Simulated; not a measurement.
**In on a Pb site in TePb, calculated**

Computed with a plane-wave PAW code (scalar-relativistic, PAW set soft_2): PBEsol, collinear spin, 420 eV cutoff, k-mesh 2×2×2 shifted by half a step.

The relaxed host crystal (Kohn–Sham gap 0.65 eV):

```cif
data_structure
_symmetry_space_group_name_H-M 'P 1'
_symmetry_Int_Tables_number 1
_cell_length_a 4.5577
_cell_length_b 4.5577
_cell_length_c 4.5577
_cell_angle_alpha 60.000
_cell_angle_beta 60.000
_cell_angle_gamma 60.000
_cell_volume 66.94
loop_
_atom_site_label
_atom_site_type_symbol
_atom_site_fract_x
_atom_site_fract_y
_atom_site_fract_z
_atom_site_occupancy
Te1 Te 0.00000 0.00000 0.00000 1
Pb1 Pb 0.50000 0.50000 0.50000 1
```

Supercell of 32 atoms, rows of the matrix [[-1,-1,-1],[3,-1,-1],[-1,-1,3]] times the cell vectors; In on a Pb site at (0.500, 0.500, 0.500) in fractions of the cell above. Atoms are relaxed at the host's cell.

Problem. How does the lattice relax around the defect, and where do the electrons go?

Solution. Distances from the In atom (Å), by shell of the perfect crystal:

```csv
shell,perfect crystal,"relaxed, charge 0"
6 Te,3.22,3.16
```

```json
{"charge": "0", "moment of the cell (μB)": "0.49", "moment on In (μB)": "0.09", "gap of the cell on the mesh (eV)": "0.00", "carriers": "level in the gap, partly filled"}
```

On this mesh the host's own supercell has a gap of 1.67 eV.

Problem. What do these numbers say about the valence and the carriers?

Solution. At charge 0 a level in the gap is left partly filled; a distortion or another spin state could split it and lower the energy.

Formation energy of the neutral defect: 0.47 eV, taking atoms from and to the elements' standard states (no corrections for gases), so it belongs to those chemical potentials alone.

Relaxed cell at charge 0:

```
TePb In_Pb charge 0
1.0
    -6.4455   -6.4455   -6.4455
    -6.4455    6.4455    6.4455
     6.4455    6.4455   -6.4455
Te In Pb
16 1 15
Direct
  0.0047 0.7547 0.2500
  0.7500 0.7500 0.5000
  0.5000 0.7500 0.7500
  0.0000 0.2500 0.7500
  0.0047 0.0000 0.0047
  0.7500 0.0000 0.2500
  0.4953 0.0000 0.4953
  0.2500 0.0000 0.7500
  0.2500 0.7547 0.0047
  0.0000 0.5000 0.5000
  0.7500 0.5000 0.7500
  0.7500 0.2500 0.0000
  0.4953 0.2453 0.2500
  0.2500 0.2453 0.4953
  0.5000 0.5000 0.0000
  0.2500 0.5000 0.2500
  0.2500 0.0000 0.2500
  0.9998 0.0000 0.5002
  0.7500 0.0000 0.7500
  0.2500 0.5000 0.7500
  0.2500 0.2502 0.9998
  0.9998 0.2502 0.2500
  0.7503 0.2502 0.5002
  0.5002 0.2502 0.7503
  0.5002 0.0000 0.9998
  0.2500 0.7498 0.5002
  0.9998 0.7498 0.7497
  0.9998 0.4997 0.9998
  0.7500 0.5000 0.2500
  0.5002 0.5003 0.5002
  0.7497 0.7498 0.9998
  0.5002 0.7498 0.2500
```

Caveats: semilocal functionals make gaps too small, which shifts levels too; small supercell, so energies and levels can be off by tenths of an eV; the atoms kept the symmetry of the start, so a distorted state could lie lower.

Indium draws its six Te neighbours in from 3.22 to 3.16 Å, a modest contraction. Neutral substitution for Pb²⁺ formally leaves In²⁺ with one 5s electron, an unfavourable valence between In⁺ and In³⁺. The partly filled level is therefore probably the antibonding combination of In 5s with Te 5p. The small moment on In fits such mixing, while the fractional cell moment suggests a broadened, partially polarised band rather than a localised spin one-half.

Whether this level lies in the true gap remains open. The supercell gap of 1.67 eV against 0.65 eV for the host shows that the mesh misses the band extrema at L, so the state could instead be resonant with a band. The host gap itself exceeds the known narrow gap of PbTe, most likely because spin-orbit coupling, which strongly lowers the Pb 6p conduction states, is absent. The familiar pinning of the Fermi level by indium, often linked to disproportionation into In⁺ and In³⁺, can't be tested with the neutral state alone.

Timing: 5 of the runs behind this took 0.96 to 46 s of wall time each (median 5.7 s), on 8 threads of Intel Xeon Platinum 8581C (Emerald Rapids). Among them: PBEsol cell relaxation (2 atoms), 1.2 s; PBEsol single point (32 atoms), 5.7 s; PBEsol phonon run, 8.9 s; PBEsol relaxation (32 atoms), 46 s. Launch command: `dft run input.yaml --threads 8 --pin off --max-ram 16384MiB --backend cpu --events-out ev --progress --plain --runs-dir out`. This isn't a like-for-like benchmark. The machines were shared with other jobs. The program was a development build.
